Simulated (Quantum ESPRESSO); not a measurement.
# MgZnO2 (R-3m) in Quantum ESPRESSO: notebook

The runs below take MgZnO2 through single point, equation of state, with LDA.

Everything below comes from runs of Quantum ESPRESSO 7.5. Logs are shortened: lines on timing, memory, paths and dates and some standing lists are left out, and cuts for length are marked.

## 1. The crystal as given

The structure is trigonal, space group R-3m (No. 166). Conventional cell: a = 3.044 Å, b = 3.044 Å, c = 14.839 Å, α = 90.00°, β = 90.00°, γ = 120.00°. Around Zn (site symmetry -3m) lie 6 O at 2.17 Å. Mg (site symmetry -3m) has 6 O at 2.12 Å as nearest neighbours. O (site symmetry 3m) is surrounded by 3 Mg at 2.12 Å and 3 Zn at 2.17 Å.

The cell comes from a database or a generator and needn't be the stable form of this composition.

## 2. Single point, LDA, 9.33 Å³/atom

pw.in reads:

```
&CONTROL
  calculation = 'scf'
  prefix = 'pwscf'
  outdir = './tmp'
  pseudo_dir = './pseudo'
  tstress = .true.
  disk_io = 'nowf'
/
&SYSTEM
  ibrav = 0
  nat = 4
  ntyp = 3
  ecutwfc = 56
  ecutrho = 448
  nbnd = 30
  occupations = 'smearing'
  smearing = 'fd'
  degauss = 0.00367493
/
&ELECTRONS
  conv_thr = 8d-10
  electron_maxstep = 120
  mixing_beta = 0.5
/
ATOMIC_SPECIES
Zn    65.3800 zn_lda_v1.uspp.F.UPF
Mg    24.3050 mg_lda_v1.4.uspp.F.UPF
O     15.9990 o_lda_v1.2.uspp.F.UPF
CELL_PARAMETERS angstrom
   1.4907478475    0.8606836710    4.8454933812
  -1.4907478475    0.8606836710    4.8454933812
   0.0000000000   -1.7213673421    4.8454933812
ATOMIC_POSITIONS crystal
Zn     0.5000000000    0.5000000000    0.5000000000
Mg     0.0000000000    0.0000000000    0.0000000000
O      0.7470870000    0.7470870000    0.7470870000
O      0.2529130000    0.2529130000    0.2529130000
K_POINTS automatic
10 10 10 0 0 0
```

Potentials or basis: GBRV 1.5 LDA.

The run is started by

```
$ OMP_NUM_THREADS=1 mpirun -n 2 pw.x -nk 2 -in pw.in > pw.out
```

pw.out:

```text
This program is part of the open-source Quantum ESPRESSO suite
     for quantum simulation of materials; please cite
[... 13 lines left out ...]
     --------------------
     sticks:   dense  smooth     PW     G-vecs:    dense   smooth      PW
     Sum        1861     937    315                40255    14299    2767

     Using Slab Decomposition

     bravais-lattice index     =            0
     lattice parameter (alat)  =       9.7173  a.u.
     unit-cell volume          =     251.7292 (a.u.)^3
     number of atoms/cell      =            4
     number of atomic types    =            3
     number of electrons       =        42.00
     number of Kohn-Sham states=           30
     kinetic-energy cutoff     =      56.0000  Ry
     charge density cutoff     =     448.0000  Ry
     scf convergence threshold =      8.0E-10
     mixing beta               =       0.5000
     number of iterations used =            8  plain     mixing
     Exchange-correlation= SLA  PZ   NOGX NOGC
                           (   1   1   0   0   0   0   0)

     celldm(1)=   9.717293  celldm(2)=   0.000000  celldm(3)=   0.000000
     celldm(4)=   0.000000  celldm(5)=   0.000000  celldm(6)=   0.000000

     crystal axes: (cart. coord. in units of alat)
               a(1) = (   0.289906   0.167378   0.942305 )
               a(2) = (  -0.289906   0.167378   0.942305 )
               a(3) = (   0.000000  -0.334755   0.942305 )

     reciprocal axes: (cart. coord. in units 2 pi/alat)
               b(1) = (  1.724695  0.995753  0.353742 )
               b(2) = ( -1.724695  0.995753  0.353742 )
               b(3) = ( -0.000000 -1.991506  0.353742 )

     PseudoPot. # 1 for Zn read from file:
     zn_lda_v1.uspp.F.UPF
     Pseudo is Ultrasoft, Zval = 20.0
     Generated by new atomic code, or converted to UPF format
     Using radial grid of  943 points,  6 beta functions with:
                l(1) =   0
                l(2) =   0
                l(3) =   1
                l(4) =   1
                l(5) =   2
                l(6) =   2
     Q(r) pseudized with  8 coefficients,  rinner =    1.100   1.100   1.100
                                                       1.100   1.100

     PseudoPot. # 2 for Mg read from file:
     mg_lda_v1.4.uspp.F.UPF
     Pseudo is Ultrasoft, Zval = 10.0
     Generated by new atomic code, or converted to UPF format
     Using radial grid of  821 points,  7 beta functions with:
                l(1) =   0
                l(2) =   0
                l(3) =   0
                l(4) =   1
                l(5) =   1
                l(6) =   2
                l(7) =   2
     Q(r) pseudized with  8 coefficients,  rinner =    1.200   1.200   1.200
                                                       1.200   1.200

     PseudoPot. # 3 for O  read from file:
     o_lda_v1.2.uspp.F.UPF
     Pseudo is Ultrasoft + core correction, Zval =  6.0
     Generated by new atomic code, or converted to UPF format
     Using radial grid of  737 points,  5 beta functions with:
                l(1) =   0
                l(2) =   0
                l(3) =   1
                l(4) =   1
                l(5) =   2
     Q(r) pseudized with  8 coefficients,  rinner =    0.900   0.900   0.900
                                                       0.900   0.900

     atomic species   valence    mass     pseudopotential
     Zn               20.00    65.38000     Zn( 1.00)
     Mg               10.00    24.30500     Mg( 1.00)
     O                 6.00    15.99900     O ( 1.00)

     12 Sym. Ops., with inversion, found

   Cartesian axes

     site n.     atom                  positions (alat units)
         1        Zn     tau(   1) = (   0.0000000  -0.0000000   1.4134578  )
         2        Mg     tau(   2) = (   0.0000000   0.0000000   0.0000000  )
         3        O      tau(   3) = (  -0.0000000  -0.0000000   2.1119519  )
         4        O      tau(   4) = (   0.0000000  -0.0000000   0.7149637  )

     number of k points=   116  Fermi-Dirac smearing, width (Ry)=  0.0037

     Number of k-points >= 100: set verbosity='high' to print them.

     Dense  grid:    40255 G-vectors     FFT dimensions: (  72,  72,  72)

     Smooth grid:    14299 G-vectors     FFT dimensions: (  48,  48,  48)

     Initial potential from superposition of free atoms

     starting charge      41.6997, renormalised to      42.0000
     Starting wfcs are   26 randomized atomic wfcs +    4 random wfcs

     Self-consistent Calculation

     iteration #  1     ecut=    56.00 Ry     beta= 0.50
     Davidson diagonalization with overlap
     ethr =  1.00E-02,  avg # of iterations =  4.5

     total energy              =    -650.74588096 Ry
     estimated scf accuracy    <       1.17833394 Ry

     iteration #  2     ecut=    56.00 Ry     beta= 0.50
     Davidson diagonalization with overlap
     ethr =  2.81E-03,  avg # of iterations =  2.0

     total energy              =    -651.11168647 Ry
     estimated scf accuracy    <       0.55953721 Ry

     iteration #  3     ecut=    56.00 Ry     beta= 0.50
     Davidson diagonalization with overlap
     ethr =  1.33E-03,  avg # of iterations =  2.0

     total energy              =    -651.20956420 Ry
     estimated scf accuracy    <       0.00705605 Ry

     iteration #  4     ecut=    56.00 Ry     beta= 0.50
     Davidson diagonalization with overlap
     ethr =  1.68E-05,  avg # of iterations =  2.4

     total energy              =    -651.21009258 Ry
     estimated scf accuracy    <       0.00061910 Ry

     iteration #  5     ecut=    56.00 Ry     beta= 0.50
     Davidson diagonalization with overlap
     ethr =  1.47E-06,  avg # of iterations =  2.7

     total energy              =    -651.21021280 Ry
     estimated scf accuracy    <       0.00006410 Ry

     iteration #  6     ecut=    56.00 Ry     beta= 0.50
     Davidson diagonalization with overlap
     ethr =  1.53E-07,  avg # of iterations =  2.0

     total energy              =    -651.21022025 Ry
     estimated scf accuracy    <       0.00000187 Ry

     iteration #  7     ecut=    56.00 Ry     beta= 0.50
     Davidson diagonalization with overlap
     ethr =  4.44E-09,  avg # of iterations =  2.0

     total energy              =    -651.21022043 Ry
     estimated scf accuracy    <       0.00000060 Ry

     iteration #  8     ecut=    56.00 Ry     beta= 0.50
     Davidson diagonalization with overlap
     ethr =  1.42E-09,  avg # of iterations =  2.0

     total energy              =    -651.21022056 Ry
     estimated scf accuracy    <       0.00000007 Ry

     iteration #  9     ecut=    56.00 Ry     beta= 0.50
     Davidson diagonalization with overlap
     ethr =  1.56E-10,  avg # of iterations =  2.0

     total energy              =    -651.21022058 Ry
     estimated scf accuracy    <          5.1E-09 Ry

     iteration # 10     ecut=    56.00 Ry     beta= 0.50
     Davidson diagonalization with overlap
     ethr =  1.22E-11,  avg # of iterations =  2.0

     End of self-consistent calculation

     Number of k-points >= 100: set verbosity='high' to print the bands.

     the Fermi energy is    11.5230 ev

!    total energy              =    -651.21022058 Ry
     estimated scf accuracy    <          4.7E-10 Ry
     smearing contrib. (-TS)   =      -0.00000000 Ry
     internal energy E=F+TS    =    -651.21022058 Ry

     The total energy is F=E-TS. E is the sum of the following terms:
     one-electron contribution =    -467.01901371 Ry
     hartree contribution      =     251.39203047 Ry
     xc contribution           =     -72.80043106 Ry
     ewald contribution        =    -362.78280629 Ry

     convergence has been achieved in  10 iterations

     Computing stress (Cartesian axis) and pressure

          total   stress  (Ry/bohr**3)                   (kbar)     P=      -26.23
  -0.00016392  -0.00000000  -0.00000000          -24.11       -0.00       -0.00
  -0.00000000  -0.00016392  -0.00000000           -0.00      -24.11       -0.00
  -0.00000000  -0.00000000  -0.00020708           -0.00       -0.00      -30.46

=------------------------------------------------------------------------------=
   JOB DONE.
=------------------------------------------------------------------------------=
```

Run time: 2.2 min. Hardware: 2 MPI ranks of Intel Xeon Platinum 8259CL at 2.50GHz (Skylake/Cascade Lake), shared host; peak memory 0.44 GiB.

What came out:

- Free energy: -8860.1664 eV
- Pressure: -2.6 GPa
- Band gap on the k mesh: 2.77 eV, indirect (least direct gap 3.13 eV)

## 3. Single point, LDA, 9.52 Å³/atom

pw.in, as its differences from that of step 2:

```diff
@@ -29,5 +29,5 @@
 CELL_PARAMETERS angstrom
-   1.4907478475    0.8606836710    4.8454933812
-  -1.4907478475    0.8606836710    4.8454933812
-   0.0000000000   -1.7213673421    4.8454933812
+   1.5012464177    0.8667450233    4.8796176983
+  -1.5012464177    0.8667450233    4.8796176983
+   0.0000000000   -1.7334900467    4.8796176983
 ATOMIC_POSITIONS crystal
```

Potentials or basis: GBRV 1.5 LDA.

The run is started by

```
$ OMP_NUM_THREADS=1 mpirun -n 2 pw.x -nk 2 -in pw.in > pw.out
```

Wall time 2.2 min (2 MPI ranks of Intel Xeon Platinum 8259CL at 2.50GHz (Skylake/Cascade Lake), shared host); peak memory 0.44 GiB.

Results (log left out):

| Quantity | Value |
| --- | --- |
| Free energy | -8860.1457 eV |
| Pressure | -6.2 GPa |
| Band gap on the k mesh | 2.63 eV, indirect (least direct gap 2.97 eV) |

## 4. Single point, LDA, 9.72 Å³/atom

pw.in, as its differences from that of step 3:

```diff
@@ -29,5 +29,5 @@
 CELL_PARAMETERS angstrom
-   1.5012464177    0.8667450233    4.8796176983
-  -1.5012464177    0.8667450233    4.8796176983
-   0.0000000000   -1.7334900467    4.8796176983
+   1.5116001684    0.8727227641    4.9132712976
+  -1.5116001684    0.8727227641    4.9132712976
+   0.0000000000   -1.7454455283    4.9132712976
 ATOMIC_POSITIONS crystal
```

The run is started by

```
$ OMP_NUM_THREADS=1 mpirun -n 2 pw.x -nk 2 -in pw.in > pw.out
```

Wall time 2.1 min (2 MPI ranks of Intel Xeon Platinum 8259CL at 2.50GHz (Skylake/Cascade Lake), shared host); peak memory 0.46 GiB.

Results (log left out):

```
Free energy            : -8860.1082 eV
Pressure               : -9.4 GPa
Band gap on the k mesh : 2.49 eV, indirect (least direct gap 2.83 eV)
```

## 5. Single point, LDA, 9.92 Å³/atom

pw.in, as its differences from that of step 4:

```diff
@@ -29,5 +29,5 @@
 CELL_PARAMETERS angstrom
-   1.5116001684    0.8727227641    4.9132712976
-  -1.5116001684    0.8727227641    4.9132712976
-   0.0000000000   -1.7454455283    4.9132712976
+   1.5218139929    0.8786197184    4.9464700837
+  -1.5218139929    0.8786197184    4.9464700837
+   0.0000000000   -1.7572394369    4.9464700837
 ATOMIC_POSITIONS crystal
```

The run is started by

```
$ OMP_NUM_THREADS=1 mpirun -n 2 pw.x -nk 2 -in pw.in > pw.out
```

It took 2.1 min on 2 MPI ranks of Intel Xeon Platinum 8259CL at 2.50GHz (Skylake/Cascade Lake), shared host; peak memory 0.46 GiB.

Results (log left out):

* Free energy: -8860.0557 eV
* Pressure: -12.2 GPa
* Band gap on the k mesh: 2.36 eV, indirect (least direct gap 2.68 eV)

## 6. Single point, LDA, 10.12 Å³/atom

pw.in, as its differences from that of step 5:

```diff
@@ -29,5 +29,5 @@
 CELL_PARAMETERS angstrom
-   1.5218139929    0.8786197184    4.9464700837
-  -1.5218139929    0.8786197184    4.9464700837
-   0.0000000000   -1.7572394369    4.9464700837
+   1.5318925250    0.8844385616    4.9792291184
+  -1.5318925250    0.8844385616    4.9792291184
+   0.0000000000   -1.7688771233    4.9792291184
 ATOMIC_POSITIONS crystal
```

Potentials or basis: GBRV 1.5 LDA.

The run is started by

```
$ OMP_NUM_THREADS=1 mpirun -n 2 pw.x -nk 2 -in pw.in > pw.out
```

Wall time 2.1 min (2 MPI ranks of Intel Xeon Platinum 8259CL at 2.50GHz (Skylake/Cascade Lake), shared host); peak memory 0.48 GiB.

It converged, with:

| Property | Result |
| --- | --- |
| Free energy | -8859.9898 eV |
| Pressure | -14.8 GPa |
| Band gap on the k mesh | 2.23 eV, indirect (least direct gap 2.55 eV) |

## 7. Single point, LDA, 10.32 Å³/atom

pw.in, as its differences from that of step 6:

```diff
@@ -29,5 +29,5 @@
 CELL_PARAMETERS angstrom
-   1.5318925250    0.8844385616    4.9792291184
-  -1.5318925250    0.8844385616    4.9792291184
-   0.0000000000   -1.7688771233    4.9792291184
+   1.5418401578    0.8901818301    5.0115626810
+  -1.5418401578    0.8901818301    5.0115626810
+   0.0000000000   -1.7803636603    5.0115626810
 ATOMIC_POSITIONS crystal
```

The run is started by

```
$ OMP_NUM_THREADS=1 mpirun -n 2 pw.x -nk 2 -in pw.in > pw.out
```

Wall time 2.1 min (2 MPI ranks of Intel Xeon Platinum 8259CL at 2.50GHz (Skylake/Cascade Lake), shared host); peak memory 0.48 GiB.

It converged, with:

* Free energy: -8859.9120 eV
* Pressure: -17.0 GPa
* Band gap on the k mesh: 2.11 eV, indirect (least direct gap 2.42 eV)

## 8. Single point, LDA, 10.52 Å³/atom

pw.in, as its differences from that of step 7:

```diff
@@ -29,5 +29,5 @@
 CELL_PARAMETERS angstrom
-   1.5418401578    0.8901818301    5.0115626810
-  -1.5418401578    0.8901818301    5.0115626810
-   0.0000000000   -1.7803636603    5.0115626810
+   1.5516610605    0.8958519309    5.0434843231
+  -1.5516610605    0.8958519309    5.0434843231
+   0.0000000000   -1.7917038619    5.0434843231
 ATOMIC_POSITIONS crystal
```

The run is started by

```
$ OMP_NUM_THREADS=1 mpirun -n 2 pw.x -nk 2 -in pw.in > pw.out
```

Wall time 2.3 min (2 MPI ranks of Intel Xeon Platinum 8259CL at 2.50GHz (Skylake/Cascade Lake), shared host); peak memory 0.48 GiB.

Results (log left out):

- Free energy: -8859.8236 eV
- Pressure: -19.1 GPa
- Band gap on the k mesh: 1.99 eV, indirect (least direct gap 2.29 eV)

## 9. Equation of state, LDA

Potentials or basis: GBRV 1.5 LDA.

No new run: the results of the series are fitted here.

Results:

- Equilibrium volume: 9.21 Å³/atom (rough: see the caveat)
- Bulk modulus at fixed shape and positions: 189 GPa (rough)

Energy against volume, from the lowest point:
| volume (Å³/atom) | energy (meV/atom) |
| --- | --- |
| 9.326 | 0.00 |
| 9.524 | 5.17 |
| 9.722 | 14.55 |
| 9.921 | 27.68 |
| 10.119 | 44.15 |
| 10.318 | 63.60 |
| 10.516 | 85.70 |

Caveat: the minimum lies near or beyond the end of the volumes run; the cell was scaled at fixed shape and fractional positions, which overstates the stiffness of a crystal with free parameters, most of all of layers and chains.

## 10. For comparison

An earlier run on the cell as given: functional PBE; potentials or basis SSSP 1.3 efficiency PBE; cutoff 748 eV; density cutoff 5987 eV; k mesh 10 × 10 × 10; occupations fermi-dirac, width 0.05 eV; no spin polarisation.

* Pressure: -0.9 GPa
* Largest force: 0.035 eV/Å
* Band gap on the k mesh: 2.39 eV, indirect (least direct gap 2.71 eV)
